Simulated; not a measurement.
Convergence of YSe

```yaml
crystal:
  lattice:
    - [0.00000, 2.87838, 2.87838]
    - [2.87838, 0.00000, 2.87838]
    - [2.87838, 2.87838, 0.00000]
  atoms:
    - { symbol: Y, position: [0.50000, 0.50000, 0.50000] }
    - { symbol: Se, position: [0.00000, 0.00000, 0.00000] }
```

Atom numbers follow the list: Y1, Se2.

The cell is the one relaxed in the Materials Project (mp-2637), not relaxed further here; entries there can be hypothetical.

Spin polarisation is left out, and whether a magnetic state lies lower isn't shown here.

The calculation used an electronic-structure code, DFT, PBE, all-electron LAPW, scalar-relativistic.

Sampling and basis: a Γ-centred 11×11×11 k mesh, Fermi–Dirac smearing of 0.03 eV, basis error target 0.5 meV/atom, no spin polarisation. One setting is then changed at a time.

```
         k mesh  free energy less the base's (meV/atom)  P (GPa)  cutoff chosen (eV)
11×11×11 (base)                                     0.0     0.57                 214
          3×3×3                                    44.5        ?                 214
          6×6×6                                   -12.3     0.53                 214
          8×8×8                                     2.4     0.63                 214
       15×15×15                                       ?     0.54                 214
```

Question: What belongs in the row "3×3×3", column "P (GPa)"?

Answer: 1.04.

Question: Give the missing entry: row "15×15×15", column "free energy less the base's (meV/atom)".

Answer: -2.0.

Cost: 5 timed runs behind this (inputs of 2 atoms) needed 0.85 to 21 s of wall time each (median 2.6 s), on one thread (processor not recorded). The program was a development build.
